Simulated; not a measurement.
**YCu: do energies and stresses tell the same story?**

Computed with an electronic-structure code, DFT r2SCAN, scalar-relativistic, plane waves, PAW.

Settings: cutoff 500 eV, Γ-centred mesh 12×12×12 on the computed 2-atom cell, Gaussian smearing of 0.10 eV; no spin polarisation.

Relaxed cell: Pm-3m, a = 3.463 Å, b = 3.463 Å, c = 3.463 Å, α = 90.00°, β = 90.00°, γ = 90.00°, 2 atoms in the primitive cell. Whether it is the stable form of this composition wasn't checked.

Energies at zero smearing and pressures from the stress tensor, at volumes with shape and atoms relaxed:
```csv
V (Å³/atom),E − E(first) (meV/atom),P (GPa)
19.517,0.00,5.25
20.140,-14.81,2.43
20.763,-19.42,0.00
21.386,-15.23,-2.09
22.009,-3.45,-3.90
```

Q: Check P = −dE/dV between neighbouring volumes, and get the bulk modulus from the pressures alone.

A: With 1 eV/Å³ = 160.2 GPa:
| middle V (Å³/atom) | −ΔE/ΔV (GPa) | mean P (GPa) |
| --- | --- | --- |
| 19.829 | 3.809 | 3.842 |
| 20.452 | 1.187 | 1.215 |
| 21.075 | -1.079 | -1.047 |
| 21.698 | -3.028 | -2.995 |

The two differ by 0.03 GPa at most. The mean of two end pressures misses the average over a step by about ΔV² P″/12, up to 0.03 GPa here; with that taken off 0.01 GPa remains. Around V = 20.763 Å³/atom, the two neighbours give B = −V ΔP/ΔV = 20.763 × 4.53 / 1.246 = 75.4 GPa, against B0 = 75.3 GPa from the Birch–Murnaghan fit of the energies.

Wall times with 2 atoms in the input, where recorded: r2SCAN single point (5 runs), 9.8 to 34 s each; r2SCAN cell relaxation, 44 s. They ran on one thread of Arm Neoverse V1. Launch command: `dft run input.yaml --threads 1 --pin off --max-ram 2560MiB --backend cpu --events-out ev --progress --plain --runs-dir out`. This isn't a like-for-like benchmark. The hosts were shared, and the program was a development build.
